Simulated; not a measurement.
**MnNi3: energy of spin spirals**

Is the ferromagnetic state of MnNi3 stable against spirals with wavevectors from Γ to X? Methods of the runs shown: LAPW. Companion runs by PAW are cited.

Program: an electronic-structure code. Level of theory: DFT, PBE, all-electron LAPW, scalar-relativistic. These are calculated values, not measurements.

### 1 The system as given

It takes space group Pm-3m (No. 221, cubic). The conventional cell has a = 3.593 Å, b = 3.593 Å, c = 3.593 Å, α = 90.00°, β = 90.00°, γ = 90.00°. Around Mn (site symmetry m-3m) lie 12 Ni at 2.54 Å. Around Ni (site symmetry 4/mmm) lie 4 Mn at 2.54 Å and 8 Ni at 2.54 Å.

Coordinates:

```cif
data_structure
_symmetry_space_group_name_H-M 'Pm-3m'
_symmetry_Int_Tables_number 221
_cell_length_a 3.5930
_cell_length_b 3.5930
_cell_length_c 3.5930
_cell_angle_alpha 90.000
_cell_angle_beta 90.000
_cell_angle_gamma 90.000
_cell_volume 46.38
loop_
_atom_site_label
_atom_site_type_symbol
_atom_site_symmetry_multiplicity
_atom_site_Wyckoff_symbol
_atom_site_fract_x
_atom_site_fract_y
_atom_site_fract_z
_atom_site_occupancy
Mn1 Mn 1 a 0.00000 0.00000 0.00000 1
Ni1 Ni 3 c 0.00000 0.50000 0.50000 1
```

The file gives the conventional cell by its symmetry; the runs use the cell typed in the input.

Atoms are numbered in the order of the input: Mn1, Ni2, Ni3, Ni4.

### 2 Spiral at q = 0, LAPW

input.yaml

```yaml
crystal:
  lattice:
    - [3.593, 0.0, 0.0]
    - [0.0, 3.593, 0.0]
    - [0.0, 0.0, 3.593]
  atoms:
    - { symbol: Mn, position: [0.0, 0.0, 0.0], spin: 3.3, spin_axis: [1.0, 0.0, 0.0] }
    - { symbol: Ni, position: [0.0, 0.5, 0.5], spin: 0.6, spin_axis: [1.0, 0.0, 0.0] }
    - { symbol: Ni, position: [0.5, 0.0, 0.5], spin: 0.6, spin_axis: [1.0, 0.0, 0.0] }
    - { symbol: Ni, position: [0.5, 0.5, 0.0], spin: 0.6, spin_axis: [1.0, 0.0, 0.0] }
magnetization:
  noncollinear: true
  spin_spiral: { q: [0.0, 0.0, 0.0] }
kpoints:
  mp_grid: { grid: [8, 8, 8] }
scf:
  occupations: { method: fermi_dirac, width: 0.03 }
  lower_state_search: "off"
hamiltonian:
  xc: pbe
  pseudopotentials: { kind: all_electron, lapw: { basis_error: 0.001 } }
output:
  eigenvalues: false
```

Started as:

```sh
$ dft run input.yaml --threads 2 --pin off --max-ram 6144MiB --backend cpu --events-out ev --progress --plain --runs-dir out
```

The log of the run (excerpt; [...] marks lines left out):

```text
settings of this run that can trade accuracy for cost: output.eigenvalues: false. Do not mix this run's numbers with those of runs without the same settings; the input reference describes each key
LAPW: plane waves up to 8.807 Å⁻¹, error target 1.0e-3 eV per atom; small_component_spin mean_spin; Mn in spheres of 1.270 Å, 15 of its electrons in bands, Dirac shells []; Ni in spheres of 1.270 Å, 18 of its electrons in bands, Dirac shells []
[...]
Pseudopotentials: kind: all_electron
Pseudopotential: Mn, LAPW, valence charge 15, Koelling and Harmon's equation, gaussian nucleus
Pseudopotential: Ni, LAPW, valence charge 18, Koelling and Harmon's equation, gaussian nucleus
Functional definition: PBE
[...]
Crystal: 4 atoms, lattice volume = 46.384 Å³
Basis set: ecut = 295.5172218327163 eV, 515 PW (Γ), exchange–correlation at level 2
Bands: 84, of which v1, the nominal top of the filled ones, is band 69 counted from 1 (68 counted from 0)
Symmetry: 48 space group operations
k-points: 35 of 512
Spin spiral: q = (0, 0, 0) of the reciprocal vectors; moments are told in the frame that turns with it, a site's in that at the site
[...]
Starting moments: Σ|m| = 5.1 μB on 4 of 4 sites
[...]
SCF iter   1: F=—  HF=-155677.538736 eV  |F-HF|=—  |Δ(HF+E_count)|=         —  Δρ=6.02e-2  dr2=3.35e0  dr2_m=1.48e-1  ethr=4.85e-3  |M|=3.55e0 ∫|m|=3.72e0 μB  β_m=0.30  ⟨swp⟩=2.0  Hψ=20965  notcnv=0
[...]
spin=Noncollinear: Kerker preconditioning applied to the charge; magnetization (m_x, m_y, m_z) channels mix plain (no charge-response kernel on spin).
[...]
the basis was enlarged: its passes take 8.9 MiB over the memory plan, 2 of 2 planned eigensolver slots
spin-set hold released at iteration 6 (site moments contracting): the magnetisation degrees of freedom join the quasi-Newton model from the next iteration; the mixer history was flushed
[...]
SCF iter  16: F=-155677.141773 eV  HF=-155677.141773 eV  |F-HF|=5.70e-9  |Δ(HF+E_count)|=   1.04e-8  Δρ=1.04e-6  dr2=9.88e-10  dr2_m=8.42e-11  ethr=6.48e-11  |M|=5.04e0 ∫|m|=5.48e0 μB  ⟨swp⟩=2.0  Hψ=8497  notcnv=0
[...]
SCF converged after 16 iterations
Magnetization: |M| = 5.0390 μB,  M = (+5.0390, -0.0000, +0.0000) μB
Absolute magnetization: 5.4785 μB (∫|m|)
  site 0: m = (+3.3399, -0.0000, +0.0000) μB, |m| = 3.3399 μB  (R = 1.27 Å)
  site 1: m = (+0.5856, -0.0000, +0.0000) μB, |m| = 0.5856 μB  (R = 1.27 Å)
  site 2: m = (+0.5856, -0.0000, +0.0000) μB, |m| = 0.5856 μB  (R = 1.27 Å)
  site 3: m = (+0.5856, -0.0000, +0.0000) μB, |m| = 0.5856 μB  (R = 1.27 Å)
Free energy (F): -155677.141773 eV
[...]
E sigma→0 (E₀):  -155677.136830 eV
Entropy (-TS):   -0.009887 eV (-2.472 meV/atom)
Fermi energy:    17.410315 eV
[...]
settings of this run that can trade accuracy for cost: output.eigenvalues: false. Do not mix this run's numbers with those of runs without the same settings; the input reference describes each key
```

Wall time 1.8 min (2 threads of Intel Xeon 6975P-C (Granite Rapids), shared host); peak memory 1.3 GiB.

Result: moment of the cell in the turning frame 5.04 μB; moments (x, y, z) Mn1 (3.34, 0.00, 0.00), Ni2 (0.59, 0.00, 0.00), Ni3 (0.59, 0.00, 0.00), Ni4 (0.59, 0.00, 0.00) μB.

### 3 Spiral at 0.25 of the way from Γ to X, LAPW

input.yaml, as its differences from that of step 2:

```diff
@@ -12,5 +12,5 @@
   noncollinear: true
-  spin_spiral: { q: [0.0, 0.0, 0.0] }
+  spin_spiral: { q: [0.0, 0.125, 0.0] }
 kpoints:
-  mp_grid: { grid: [8, 8, 8] }
+  mp_grid: { grid: [8, 8, 8], shift: [0.0, 0.5, 0.0] }
 scf:
```

Started as:

```sh
$ dft run input.yaml --threads 2 --pin off --max-ram 6144MiB --backend cpu --events-out ev --progress --plain --runs-dir out
```

The log of the run (excerpt; [...] marks lines left out):

```text
settings of this run that can trade accuracy for cost: output.eigenvalues: false. Do not mix this run's numbers with those of runs without the same settings; the input reference describes each key
LAPW: plane waves up to 8.807 Å⁻¹, error target 1.0e-3 eV per atom; small_component_spin mean_spin; Mn in spheres of 1.270 Å, 15 of its electrons in bands, Dirac shells []; Ni in spheres of 1.270 Å, 18 of its electrons in bands, Dirac shells []
[...]
Pseudopotentials: kind: all_electron
Pseudopotential: Mn, LAPW, valence charge 15, Koelling and Harmon's equation, gaussian nucleus
Pseudopotential: Ni, LAPW, valence charge 18, Koelling and Harmon's equation, gaussian nucleus
Functional definition: PBE
[...]
Crystal: 4 atoms, lattice volume = 46.384 Å³
Basis set: ecut = 295.5172218327163 eV, 515 PW (Γ), exchange–correlation at level 2
[...]
SCF iter  21: F=-155677.111928 eV  HF=-155677.111928 eV  |F-HF|=2.10e-9  |Δ(HF+E_count)|=   1.14e-8  Δρ=9.07e-7  dr2=7.52e-10  dr2_m=1.06e-11  ethr=7.48e-11  |M|=4.93e0 ∫|m|=5.39e0 μB  ⟨swp⟩=2.0  Hψ=14579  notcnv=0
[...]
SCF converged after 21 iterations
Magnetization: |M| = 4.9285 μB,  M = (+4.9285, +0.0000, +0.0000) μB
Absolute magnetization: 5.3927 μB (∫|m|)
  site 0: m = (+3.3426, -0.0000, +0.0000) μB, |m| = 3.3426 μB  (R = 1.27 Å)
  site 1: m = (+0.5515, +0.0000, +0.0000) μB, |m| = 0.5515 μB  (R = 1.27 Å)
  site 2: m = (+0.5580, +0.0000, +0.0000) μB, |m| = 0.5580 μB  (R = 1.27 Å)
  site 3: m = (+0.5515, +0.0000, +0.0000) μB, |m| = 0.5515 μB  (R = 1.27 Å)
Free energy (F): -155677.111928 eV
[...]
E sigma→0 (E₀):  -155677.105860 eV
Entropy (-TS):   -0.012137 eV (-3.034 meV/atom)
Fermi energy:    17.431009 eV
[...]
settings of this run that can trade accuracy for cost: output.eigenvalues: false. Do not mix this run's numbers with those of runs without the same settings; the input reference describes each key
```

Wall time 3.8 min (2 threads of Intel Xeon 6975P-C (Granite Rapids), shared host); peak memory 1.7 GiB.

Read from it: moment of the cell in the turning frame 4.93 μB; moments (x, y, z) Mn1 (3.34, 0.00, 0.00), Ni2 (0.55, 0.00, 0.00), Ni3 (0.56, 0.00, 0.00), Ni4 (0.55, 0.00, 0.00) μB.

### 4 Spiral at 1 of the way from Γ to X, LAPW

input.yaml, as its differences from that of step 3:

```diff
@@ -12,5 +12,5 @@
   noncollinear: true
-  spin_spiral: { q: [0.0, 0.125, 0.0] }
+  spin_spiral: { q: [0.0, 0.5, 0.0] }
 kpoints:
-  mp_grid: { grid: [8, 8, 8], shift: [0.0, 0.5, 0.0] }
+  mp_grid: { grid: [8, 8, 8] }
 scf:
```

Started as:

```sh
$ dft run input.yaml --threads 2 --pin off --max-ram 6144MiB --backend cpu --events-out ev --progress --plain --runs-dir out
```

The log of the run (excerpt; [...] marks lines left out):

```text
settings of this run that can trade accuracy for cost: output.eigenvalues: false. Do not mix this run's numbers with those of runs without the same settings; the input reference describes each key
LAPW: plane waves up to 8.807 Å⁻¹, error target 1.0e-3 eV per atom; small_component_spin mean_spin; Mn in spheres of 1.270 Å, 15 of its electrons in bands, Dirac shells []; Ni in spheres of 1.270 Å, 18 of its electrons in bands, Dirac shells []
[...]
Pseudopotentials: kind: all_electron
Pseudopotential: Mn, LAPW, valence charge 15, Koelling and Harmon's equation, gaussian nucleus
Pseudopotential: Ni, LAPW, valence charge 18, Koelling and Harmon's equation, gaussian nucleus
Functional definition: PBE
[...]
Crystal: 4 atoms, lattice volume = 46.384 Å³
Basis set: ecut = 295.5172218327163 eV, 563 PW (Γ), exchange–correlation at level 2
[...]
SCF iter  27: F=-155676.942608 eV  HF=-155676.942608 eV  |F-HF|=7.74e-8  |Δ(HF+E_count)|=   5.71e-8  Δρ=5.61e-6  dr2=3.05e-8  dr2_m=7.63e-10  ethr=5.66e-11  |M|=3.38e0 ∫|m|=3.90e0 μB  ⟨swp⟩=2.3  Hψ=18262  notcnv=0
[...]
SCF converged after 27 iterations
Magnetization: |M| = 3.3785 μB,  M = (+3.3785, -0.0000, +0.0000) μB
Absolute magnetization: 3.8962 μB (∫|m|)
  site 0: m = (+3.3073, +0.0000, +0.0000) μB, |m| = 3.3073 μB  (R = 1.27 Å)
  site 1: m = (+0.0499, -0.0000, +0.0000) μB, |m| = 0.0499 μB  (R = 1.27 Å)
  site 2: m = (+0.1765, +0.0000, +0.0000) μB, |m| = 0.1765 μB  (R = 1.27 Å)
  site 3: m = (+0.0499, -0.0000, +0.0000) μB, |m| = 0.0499 μB  (R = 1.27 Å)
Free energy (F): -155676.942608 eV
[...]
E sigma→0 (E₀):  -155676.931423 eV
Entropy (-TS):   -0.022369 eV (-5.592 meV/atom)
Fermi energy:    17.411280 eV
[...]
settings of this run that can trade accuracy for cost: output.eigenvalues: false. Do not mix this run's numbers with those of runs without the same settings; the input reference describes each key
```

It took 6 min on 2 threads of Intel Xeon 6975P-C (Granite Rapids), shared host; peak memory 2 GiB.

In short: moment of the cell in the turning frame 3.38 μB; moments (x, y, z) Mn1 (3.31, 0.00, 0.00), Ni2 (0.05, 0.00, 0.00), Ni3 (0.18, 0.00, 0.00), Ni4 (0.05, 0.00, 0.00) μB.

### 5 All runs together

The PAW rows are taken from companion runs at the same settings.

Free energies are per magnetic atom (4 in the cell), from each method's spiral at q = 0. Moments are those in the frame that turns with the spiral.

```
                                   run  method  energy from the method's reference (meV/magnetic atom)  total moment (μB)  largest site moment (μB)  cycles     time
   0 of Γ–X, q = (0.000, 0.000, 0.000)    LAPW                                                     0.0               5.04                      3.34      16  1.8 min
0.25 of Γ–X, q = (0.000, 0.125, 0.000)    LAPW                                                     7.5               4.93                      3.34      21  3.8 min
   1 of Γ–X, q = (0.000, 0.500, 0.000)    LAPW                                                    49.8               3.38                      3.31      27    6 min
   0 of Γ–X, q = (0.000, 0.000, 0.000)     PAW                                                     0.0               5.04                      3.26      16     15 s
0.25 of Γ–X, q = (0.000, 0.125, 0.000)     PAW                                                     7.3               4.92                      3.26      22     37 s
 0.5 of Γ–X, q = (0.000, 0.250, 0.000)     PAW                                                    21.9               4.70                      3.26      22     51 s
0.75 of Γ–X, q = (0.000, 0.375, 0.000)     PAW                                                    38.3               4.16                      3.24      18     28 s
   1 of Γ–X, q = (0.000, 0.500, 0.000)     PAW                                                    49.0               3.35                      3.22      24     45 s
```

### 6 Summary of results

| quantity | value |
| --- | --- |
| lowest of the spirals run (LAPW) | 0 of Γ–X, +0.0 meV |
| energy at 1 of Γ–X (LAPW) | +49.8 meV |
| lowest of the spirals run (PAW) | 0 of Γ–X, +0.0 meV |
| energy at 1 of Γ–X (PAW) | +49.0 meV |

By LAPW the energy rises from q = 0 on, to +49.8 meV a magnetic atom at 1 of the way: along this line the ferromagnet is stable. Other magnetic orders may lie lower; this is the state that the run reached. The k mesh (8×8×8) wasn't tested for convergence.
